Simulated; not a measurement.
Predict the output of the script below (unnamed code's Python interface).

`scf_lagao3.py`:
```python
from pathlib import Path
import sys

import dft as az
import numpy as np
import pandas as pd


def main() -> None:
    system = (
        az.Lattice.from_parameters(5.5429, 5.5429, 13.4328, alpha=90, beta=90, gamma=120)
        .space_group(167)
        .atom("La", [1 / 3, 2 / 3, 0.916667])
        .atom("Ga", [0.0, 0.0, 0.0])
        .atom("O", [0.5548, 0.0, 0.25])
        .primitive()
    )

    calculation = (
        system.calculation()
        .functional(exchange="pbe", correlation="pbesol")
        .pseudopotentials("nc")
        .scf(tolerance=1e-07, self_checks="low")
        .mixing("broyden", ndim=12, beta=0.6)
        .occupations(az.OccupationsMethod.FIXED)
        .kpoints(5, 5, 5, center="gamma")
        .compute(density=True, potential=True, electron_localization_function=True, output_files={"volumetric_format": "npy"}, stress=True, forces=True)
        .xc_energy_on_converged_density(["lda", "pbe", "blyp"])
    )
    try:
        res = calculation.run(threads=1)
    except az.NonConvergedError as error:
        sys.exit(f"no convergence: {error}")
    except az.RefusalError as error:
        sys.exit(f"input refused: {error}")
    report = res.report

    print(f"free energy      {report['free_energy_ev']:.5f} eV")
    print(f"per atom         {report['free_energy_ev'] / len(res.lattice.sites):.5f} eV")
    print(f"SCF iterations   {report['n_iterations']}  (converged: {report['converged']})")

    folder = Path(res.write_results("fields"))
    for name in sorted(p.name for p in folder.glob("*.npy")):
        field = np.load(folder / name)
        print(f"{name:16s} {str(field.shape):16s} min {field.min():10.4f}  mean {field.mean():10.4f}  max {field.max():10.4f}")

    stress = np.array(report["stress_gpa"])
    print(f"pressure {np.trace(stress) / 3:.3f} GPa")
    print(np.round(stress, 3) + 0.0)

    for entry in report.get("xc_energy_on_converged_density", []):
        print(entry["functional"], {k: round(v, 3) for k, v in entry.items() if isinstance(v, float)})

    table = pd.DataFrame(report["forces_ev_ang"], columns=["fx", "fy", "fz"])
    table.insert(0, "atom", [site["symbol"] for site in report["lattice"]["sites"]])
    print(table.round(4).to_string())


if __name__ == "__main__":
    main()
```

```console
$ python scf_lagao3.py
DeckWarning: atom 0 (La): snapped [0.3333333333333333, 0.6666666666666666, 0.916667] → [0.3333333333333333, 0.6666666666666667, 0.9166666666666667] within snap_tolerance 1e-3; before the move an [...]
DeckWarning: basis.ecutwfc = 1496.626244 eV, auto-derived from the records' recommended cutoffs: set by La (normal level)
DeckWarning: output.stress: scf.convergence.dr2_threshold = 1e-7 eV (the SCF's general default) is looser than the 1e-9 eV advised for a printed stress (1e-10 eV for each atom of the cell: 10). What [...]
free energy      -8882.16635 eV
per atom         -888.21663 eV
SCF iterations   9  (converged: True)
elf.npy          (72, 72, 72)     min     0.0000  mean     0.3426  max     0.8998
rho.npy          (72, 72, 72)     min     0.0003  mean     0.7051  max    13.0087
v_es.npy         (72, 72, 72)     min  -165.2804  mean     4.4696  max    16.3438
v_tot.npy        (72, 72, 72)     min  -197.5248  mean    -7.5496  max     9.4726
pressure 3.474 GPa
[[3.545 0.    0.   ]
 [0.    3.545 0.   ]
 [0.    0.    3.332]]
lda {'e_xc_with_core_ev': -2341.528, 'free_energy_ev': -8834.411}
pbe {'e_xc_with_core_ev': -2375.527, 'free_energy_ev': -8868.409}
blyp {'e_xc_with_core_ev': -2361.861, 'free_energy_ev': -8854.744}
  atom     fx      fy   fz
0   La  0.000 -0.0000 -0.0
1   La -0.000  0.0000  0.0
2   Ga -0.000  0.0000  0.0
3   Ga  0.000  0.0000  0.0
4    O  0.252 -0.0000 -0.0
5    O  0.126 -0.2182  0.0
6    O -0.126  0.2182  0.0
7    O -0.252  0.0000  0.0
8    O -0.126 -0.2182  0.0
9    O  0.126  0.2182 -0.0
```
(Warnings from the package without file and line, shortened.)

Caveats:
- The settings weren't tested for convergence.
- Such functionals run on norm-conserving files made under PBE, which can move pressures by some GPa.
- Pressure is positive in compression.
- The fields are valence quantities on the plane-wave grid; their values near the nuclei depend on the potentials.
- The structure is a deposited one; some such entries were measured under pressure or heat, so a shift against it needn't be the functional's error alone.
- Cost: about 110 core-seconds.

(Lines on the test bed's own set-up are left out of the output.)
